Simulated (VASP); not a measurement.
# BaH2 (P6_3/mmc) in VASP: further runs, part 2 of 2

VASP 6.6.1. The steps go on from the part before.

## 4. Band structure, LDA

INCAR

```
SYSTEM = BaH2
PREC = Accurate
ENCUT = 520
EDIFF = 1E-6
ISMEAR = 0
SIGMA = 0.02
LREAL = .False.
LASPH = .True.
NELM = 60
ALGO = Normal
ISIF = 2
LWAVE = .False.
LCHARG = .False.
GGA = CA
KPAR = 2
```

KPOINTS

```
regular mesh
0
Gamma
  8 8 6
  0 0 0
```

POSCAR

```
BaH2
1.0
    4.4620250523      0.0000000000      0.0000000000
   -2.2310125262      3.8642270477      0.0000000000
    0.0000000000      0.0000000000      6.0552925900
Ba H
2 4
Direct
    0.3333333333      0.6666666667      0.2500000000
    0.6666666667      0.3333333333      0.7500000000
    0.0000000000      0.0000000000      0.0000000000
    0.0000000000      0.0000000000      0.5000000000
    0.6666666667      0.3333333333      0.2500000000
    0.3333333333      0.6666666667      0.7500000000
```

KPOINTS_OPT

```
path GMKGALHA,LM,KH
10
line-mode
reciprocal
 0.0000000000  0.0000000000  0.0000000000  G
 0.5000000000  0.0000000000  0.0000000000  M

 0.5000000000  0.0000000000  0.0000000000  M
 0.3333333333  0.3333333333  0.0000000000  K

 0.3333333333  0.3333333333  0.0000000000  K
 0.0000000000  0.0000000000  0.0000000000  G

 0.0000000000  0.0000000000  0.0000000000  G
 0.0000000000  0.0000000000  0.5000000000  A

 0.0000000000  0.0000000000  0.5000000000  A
 0.5000000000  0.0000000000  0.5000000000  L

 0.5000000000  0.0000000000  0.5000000000  L
 0.3333333333  0.3333333333  0.5000000000  H

 0.3333333333  0.3333333333  0.5000000000  H
 0.0000000000  0.0000000000  0.5000000000  A

 0.5000000000  0.0000000000  0.5000000000  L
 0.5000000000  0.0000000000  0.0000000000  M

 0.3333333333  0.3333333333  0.0000000000  K
 0.3333333333  0.3333333333  0.5000000000  H
```

Potentials or basis: VASP PAW LDA potentials, release 64 (Ba_sv, H).

Command:

```
> cat potpaw_LDA.64/Ba_sv/POTCAR potpaw_LDA.64/H/POTCAR > POTCAR
> mpirun -np 2 vasp_std > vasp.out
```

OUTCAR:

```text
SYSTEM = BaH2
   PREC = Accurate
   ENCUT = 520
   EDIFF = 1E-6
   ISMEAR = 0
   LREAL = .False.
   LASPH = .True.
   NELM = 60
   ISIF = 2
   GGA = CA

 ion  position               nearest neighbor table
   1  0.333  0.667  0.250-   5 2.58   5 2.58   5 2.58   2 3.98   2 3.98   2 3.98   2 3.98   2 3.98
                             2 3.98
   2  0.667  0.333  0.750-   6 2.58   6 2.58   6 2.58   1 3.98   1 3.98   1 3.98   1 3.98   1 3.98
                             1 3.98
   3  0.000  0.000  0.000-
   4  0.000  0.000  0.500-
[... 669 lines left out ...]
  -------------------------------------------------------------------------------------
  Total       -1.8921857     -1.8921857     -1.9312214      0.0000000      0.0000000     -0.0000000
  in kB      -29.0365195    -29.0365195    -29.6355420      0.0000000      0.0000000     -0.0000000
  external PRESSURE =     -29.2361937 kB  Pullay stress =       0.0000000 kB

 VOLUME and BASIS-vectors are now :
 -----------------------------------------------------------------------------
  energy-cutoff  :      520.00
  volume of cell :      104.41
      direct lattice vectors                 reciprocal lattice vectors
     4.462025052  0.000000000  0.000000000     0.224113488  0.129391983  0.000000000
    -2.231012526  3.864227048  0.000000000     0.000000000  0.258783966  0.000000000
     0.000000000  0.000000000  6.055292590     0.000000000  0.000000000  0.165144786

 POSITION                                       TOTAL-FORCE (eV/Angst)
 -----------------------------------------------------------------------------------
     -0.00000      2.57615      1.51382        -0.000000     -0.000000      0.000000
      2.23101      1.28808      4.54147         0.000000      0.000000      0.000000
      0.00000      0.00000      0.00000        -0.000000      0.000000      0.000000
      0.00000      0.00000      3.02765        -0.000000      0.000000      0.000000
      2.23101      1.28808      1.51382         0.000000     -0.000000      0.000000
     -0.00000      2.57615      4.54147        -0.000000      0.000000      0.000000
 -----------------------------------------------------------------------------------
    total drift:                                0.000000     -0.000000      0.000000

  FREE ENERGIE OF THE ION-ELECTRON SYSTEM (eV)
  ---------------------------------------------------
  free  energy   TOTEN  =       -21.5665205660 eV

  energy  without entropy=      -21.5665205660  energy(sigma->0) =      -21.56652057
```

stdout:

```text
POSCAR found type information on POSCAR BaH
 POSCAR found :  2 types and       6 ions
 scaLAPACK will be used
 LDA part: xc-table for (Slater(with rela. corr.)+CA(PZ))
 , standard interpolation
 POSCAR, INCAR and KPOINTS ok, starting setup
 FFT: planning ... GRIDC
 FFT: planning ... GRID_SOFT
 FFT: planning ... GRID
 WAVECAR not read
 entering main loop
 Start KPOINTS_OPT (optional k-point list driver)
k-point batch [1-40\90]
k-point batch [41-80\90]
k-point batch [81-90\90]
```

Run time: 41 s. Hardware: 2 MPI ranks of AMD EPYC 9R45 (Zen 5), shared host; peak memory 0.24 GiB.

Results:

```yaml
Free_energy: -21.5665 eV
Pressure: -2.9 GPa
Band_gap_on_the_k_mesh: 1.42 eV, indirect (least direct gap 2.44 eV)
Band_gap_along_the_path: 1.31 eV, indirect (least direct gap 2.40 eV)
```

Levels at the corners of the path, in eV from the valence-band top:
| point | band 9 | band 10 | band 11 | band 12 | band 13 | band 14 | band 15 | band 16 |
| --- | --- | --- | --- | --- | --- | --- | --- | --- |
| Γ | -4.44 | -3.04 | -0.55 | 0.00 | 2.59 | 2.59 | 3.57 | 3.60 |
| M | -2.64 | -2.33 | -1.72 | -1.66 | 2.34 | 3.65 | 3.69 | 5.03 |
| M | -2.64 | -2.33 | -1.72 | -1.66 | 2.34 | 3.65 | 3.69 | 5.03 |
| K | -2.06 | -2.06 | -2.02 | -1.85 | 2.97 | 2.97 | 4.10 | 4.89 |
| K | -2.06 | -2.06 | -2.02 | -1.85 | 2.97 | 2.97 | 4.10 | 4.89 |
| Γ | -4.44 | -3.04 | -0.55 | 0.00 | 2.59 | 2.59 | 3.57 | 3.57 |
| Γ | -4.44 | -3.04 | -0.55 | 0.00 | 2.59 | 2.59 | 3.57 | 3.59 |
| A | -3.36 | -3.36 | -0.48 | -0.48 | 2.43 | 2.43 | 2.43 | 2.43 |
| A | -3.36 | -3.36 | -0.48 | -0.48 | 2.43 | 2.43 | 2.43 | 2.43 |
| L | -2.38 | -2.38 | -1.41 | -1.41 | 2.16 | 2.16 | 3.71 | 3.71 |
| L | -2.38 | -2.38 | -1.41 | -1.41 | 2.16 | 2.16 | 3.71 | 3.71 |
| H | -1.84 | -1.84 | -1.59 | -1.59 | 1.31 | 1.31 | 4.21 | 4.21 |
| H | -1.84 | -1.84 | -1.59 | -1.59 | 1.31 | 1.31 | 4.21 | 4.21 |
| A | -3.36 | -3.36 | -0.48 | -0.48 | 2.43 | 2.43 | 2.43 | 2.43 |
| L | -2.38 | -2.38 | -1.41 | -1.41 | 2.16 | 2.16 | 3.71 | 3.71 |
| M | -2.64 | -2.33 | -1.72 | -1.66 | 2.34 | 3.65 | 3.69 | 5.03 |
| K | -2.06 | -2.06 | -2.02 | -1.85 | 2.97 | 2.97 | 4.10 | 4.89 |
| H | -1.84 | -1.84 | -1.59 | -1.59 | 1.31 | 1.31 | 4.21 | 4.21 |

Caveat: spin-orbit coupling is left out, which moves the levels of the heavy elements; the mesh misses the band edges, which the band path finds closer together.

## 5. Band structure, PBEsol

INCAR, as its differences from that of step 4:

```diff
@@ -13,3 +13,3 @@
 LCHARG = .False.
-GGA = CA
+GGA = PS
 KPAR = 2
```

KPOINTS is that of step 4.

POSCAR is that of step 4.

KPOINTS_OPT is that of step 4.

Potentials or basis: VASP PAW PBE potentials, release 64 (Ba_sv, H).

Command:

```
> cat potpaw_PBE.64/Ba_sv/POTCAR potpaw_PBE.64/H/POTCAR > POTCAR
> mpirun -np 2 vasp_std > vasp.out
```

It took 42 s on 2 MPI ranks of AMD EPYC 9R45 (Zen 5), shared host; peak memory 0.28 GiB.

It converged, with:

```
Free energy             : -20.4349 eV
Pressure                : -1.8 GPa
Band gap on the k mesh  : 1.53 eV, indirect (least direct gap 2.53 eV)
Band gap along the path : 1.43 eV, indirect (least direct gap 2.49 eV)
```

Levels at the corners of the path, in eV from the valence-band top:
```
point  band 9  band 10  band 11  band 12  band 13  band 14  band 15  band 16
    Γ   -4.40    -3.01    -0.54     0.00     2.68     2.68     3.69     3.71
    M   -2.61    -2.30    -1.71    -1.63     2.45     3.74     3.76     5.10
    M   -2.61    -2.30    -1.71    -1.63     2.45     3.74     3.76     5.10
    K   -2.04    -2.04    -2.00    -1.81     3.06     3.06     4.18     4.99
    K   -2.04    -2.04    -2.00    -1.81     3.06     3.06     4.18     4.99
    Γ   -4.40    -3.01    -0.54     0.00     2.68     2.68     3.69     3.69
    Γ   -4.40    -3.01    -0.54     0.00     2.68     2.68     3.69     3.70
    A   -3.33    -3.33    -0.47    -0.47     2.52     2.52     2.52     2.52
    A   -3.33    -3.33    -0.47    -0.47     2.52     2.52     2.52     2.52
    L   -2.34    -2.34    -1.40    -1.40     2.26     2.26     3.81     3.81
    L   -2.34    -2.34    -1.40    -1.40     2.26     2.26     3.81     3.81
    H   -1.82    -1.82    -1.58    -1.58     1.43     1.43     4.32     4.32
    H   -1.82    -1.82    -1.58    -1.58     1.43     1.43     4.32     4.32
    A   -3.33    -3.33    -0.47    -0.47     2.52     2.52     2.52     2.52
    L   -2.34    -2.34    -1.40    -1.40     2.26     2.26     3.81     3.81
    M   -2.61    -2.30    -1.71    -1.63     2.45     3.74     3.76     5.10
    K   -2.04    -2.04    -2.00    -1.81     3.06     3.06     4.18     4.99
    H   -1.82    -1.82    -1.58    -1.58     1.43     1.43     4.32     4.32
```

Caveat: the PAW data sets were made with another functional, which shifts forces and pressure a little; spin-orbit coupling is left out, which moves the levels of the heavy elements; the mesh misses the band edges, which the band path finds closer together.

## 6. Band structure, r2SCAN

INCAR, as its differences from that of step 5:

```diff
@@ -13,3 +13,4 @@
 LCHARG = .False.
-GGA = PS
+METAGGA = R2SCAN
+LMIXTAU = .True.
 KPAR = 2
```

KPOINTS is that of step 5.

POSCAR is that of step 5.

KPOINTS_OPT is that of step 5.

Potentials or basis: VASP PAW PBE potentials, release 64 (Ba_sv, H).

Command:

```
> cat potpaw_PBE.64/Ba_sv/POTCAR potpaw_PBE.64/H/POTCAR > POTCAR
> mpirun -np 2 vasp_std > vasp.out
```

Run time: 3.4 min. Hardware: 2 MPI ranks of AMD EPYC 9R45 (Zen 5), shared host; peak memory 0.27 GiB.

It converged, with:

```yaml
Free_energy: -70.2297 eV
Pressure: -0.1 GPa
Band_gap_on_the_k_mesh: 2.23 eV, indirect (least direct gap 3.21 eV)
Band_gap_along_the_path: 2.13 eV, indirect (least direct gap 3.17 eV)
```

Levels at the corners of the path, in eV from the valence-band top:
```tsv
point	band 10	band 11	band 12	band 13	band 14	band 15
Γ	-2.94	-0.49	0.00	3.35	3.35	4.39
M	-2.19	-1.65	-1.52	3.12	4.43	4.52
M	-2.19	-1.65	-1.52	3.12	4.43	4.52
K	-1.98	-1.91	-1.69	3.73	3.73	4.95
K	-1.98	-1.91	-1.69	3.73	3.73	4.95
Γ	-2.94	-0.49	0.00	3.35	3.35	4.39
Γ	-2.94	-0.49	0.00	3.35	3.35	4.39
A	-3.22	-0.44	-0.44	3.19	3.19	3.19
A	-3.22	-0.44	-0.44	3.19	3.19	3.19
L	-2.23	-1.36	-1.36	2.94	2.94	4.50
L	-2.23	-1.36	-1.36	2.94	2.94	4.50
H	-1.73	-1.56	-1.56	2.13	2.13	5.03
H	-1.73	-1.56	-1.56	2.13	2.13	5.03
A	-3.22	-0.44	-0.44	3.19	3.19	3.19
L	-2.23	-1.36	-1.36	2.94	2.94	4.50
M	-2.19	-1.65	-1.52	3.12	4.43	4.52
K	-1.98	-1.91	-1.69	3.73	3.73	4.95
H	-1.73	-1.56	-1.56	2.13	2.13	5.03
```

Caveat: the PAW data sets were made with another functional, which shifts forces and pressure a little; spin-orbit coupling is left out, which moves the levels of the heavy elements; the mesh misses the band edges, which the band path finds closer together. r2SCAN opens gaps a little over a GGA but as a rule still falls short of measured ones.

## 7. For comparison

An earlier run on the cell as given: functional PBEsol; potentials or basis VASP PAW PBE potentials, release 64 (Ba_sv, H); cutoff 520 eV; k mesh 7 × 7 × 5; occupations fermi-dirac, width 0.05 eV; no spin polarisation.

- Pressure: -1.8 GPa
- Band gap on the k mesh: 1.66 eV, indirect (least direct gap 2.50 eV)

## 8. The runs side by side

```csv
task,level,potentials or basis,spin,k mesh,smearing,ladder,gap on the mesh (eV),pressure (GPa)
band structure,LDA,"VASP PAW LDA potentials, release 64 (Ba_sv, H)","SOC, no magnetisation",6 × 6 × 4,gaussian 0.02 eV,gaps,-,-
band structure,r2SCAN,"VASP PAW PBE potentials, release 64 (Ba_sv, H)","SOC, no magnetisation",6 × 6 × 4,gaussian 0.02 eV,gaps,-,-0.1
band structure,LDA,"VASP PAW LDA potentials, release 64 (Ba_sv, H)",off,8 × 8 × 6,gaussian 0.02 eV,gaps,1.42,-2.9
band structure,PBEsol,"VASP PAW PBE potentials, release 64 (Ba_sv, H)",off,8 × 8 × 6,gaussian 0.02 eV,gaps,1.53,-1.8
band structure,r2SCAN,"VASP PAW PBE potentials, release 64 (Ba_sv, H)",off,8 × 8 × 6,gaussian 0.02 eV,gaps,2.23,-0.1
single point,PBEsol,"VASP PAW PBE potentials, release 64 (Ba_sv, H)",off,7 × 7 × 5,fermi-dirac 0.05 eV,free,1.66,-1.8
```

Alike in all rows: cell as given; cutoff (eV) 520.

Caveats: the PAW data sets were made with another functional, which shifts forces and pressure a little (some runs); spin-orbit coupling is left out, which moves the levels of the heavy elements (some runs); the mesh misses the band edges, which the band path finds closer together (some runs); an odd mesh through Γ misses points on the zone boundary, where band edges often lie (some runs).

Total energies depend on the potentials used, so only differences within one code and one set of settings carry meaning.
